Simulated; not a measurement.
Debugging a convergence test of the plane-wave cutoff of SnSeS, space group P3m1 (the Python package of the program (0.2.0)).

`snses_ecut.py`
```python
# -*- coding: utf-8 -*-
'''Cutoff test for SnSeS.'''

import dft as az
import matplotlib.pyplot as plt
import numpy as np

KMESH = (6, 6, 4)
OCCUPATIONS = 'Fixed'
FUNCTIONAL = 'r2SCAN'

vectors = np.array([
    [3.7602, 0.0, 0.0],
    [-1.8801, 3.25643, 0.0],
    [0.0, 0.0, 6.36403],
])
structure = (
    az.Lattice.of(vectors)
    .atom('Sn', (1 / 3, 2 / 3, 0.00765))
    .atom('Se', (0.0, 0.0, 0.75771))
    .atom('S', (2 / 3, 1 / 3, 0.23464))
)

calculation = (
    structure.calculation()
    .kpoints(mesh=KMESH)
    .occupations(OCCUPATIONS)
    .functional(FUNCTIONAL)
)

row = []
for value in [250, 350, 450, 550, 650]:
    summary = calculation.basis(value).run().report
    rows.append((value, summary['free_energy_ev'] / len(summary['lattice']['sites']), summary['n_iterations'], summary['n_pw']))

print(' cutoff (eV)   F/atom (eV)    iterations   plane waves')
for row in rows:
    print(f'{str(row[0]):>12s}  {row[1]:12.5f}  {row[2]:12d}  {row[3]:12d}')

# differences from the last row
for row in rows[:-1]:
    shift = 1000 * (row[1] - rows[-1][1])
    print(f'{row[0]}: {shift:+.2f} meV/atom' + ('  (within 5 meV)' if abs(shift) < 5 else ''))
plt.figure(figsize=(4.5, 3))
plt.plot([str(row[0]) for row in rows], [1000 * (row[1] - rows[-1][1]) for row in rows], 'o-')
plt.xlabel('cutoff (eV)')
plt.ylabel('F - F(last) (meV/atom)')
plt.tight_layout()
plt.savefig('ecut.png', dpi=100)
```

```console
$ python snses_ecut.py
DeckWarning: basis.ecutwfc = 250 eV is below the records' recommended 500 eV, and the density's cutoff is lower with it unless basis.ecutrho_ratio is high enough to keep the records' density cutoff: compare with a run at a higher cutoff
Traceback (most recent call last):
  File "snses_ecut.py", line 34, in <module>
    rows.append((value, summary['free_energy_ev'] / len(summary['lattice']['sites']), summary['n_iterations'], summary['n_pw']))
    ^^^^
NameError: name 'rows' is not defined. Did you mean: 'row'?
$ echo $?
1
```
(Warnings from the package without file and line.)

What is wrong, and how is it mended?

The fault: a variable's name is misspelt. The change:

```diff
--- before
+++ after
@@ -30,3 +30,3 @@
 
-row = []
+rows = []
 for value in [250, 350, 450, 550, 650]:
```

With that change:

```console
$ python snses_ecut.py
DeckWarning: basis.ecutwfc = 250 eV is below the records' recommended 500 eV, and the density's cutoff is lower with it unless basis.ecutrho_ratio is high enough to keep the records' density cutoff: compare with a run at a higher cutoff
DeckWarning: basis.ecutwfc = 350 eV is below the records' recommended 500 eV, and the density's cutoff is lower with it unless basis.ecutrho_ratio is high enough to keep the records' density cutoff: compare with a run at a higher cutoff
DeckWarning: basis.ecutwfc = 450 eV is below the records' recommended 500 eV, and the density's cutoff is lower with it unless basis.ecutrho_ratio is high enough to keep the records' density cutoff: compare with a run at a higher cutoff
 cutoff (eV)   F/atom (eV)    iterations   plane waves
         250   -4140.94087             7           701
         350   -4141.29925             6          1135
         450   -4141.30328             6          1691
         550   -4141.30390             6          2287
         650   -4141.30411             6          2961
250: +363.24 meV/atom
350: +4.86 meV/atom  (within 5 meV)
450: +0.83 meV/atom  (within 5 meV)
550: +0.21 meV/atom  (within 5 meV)
```
(Warnings from the package without file and line.)

What to keep in mind:
- This cell is a computed structure, which may not be the phase found in nature.
- Shifts are counted from the last row, which is itself no proven limit.
- It ran for 33 s on 1 thread of Arm Neoverse V2 (shared host), peak memory 0.64 GiB.
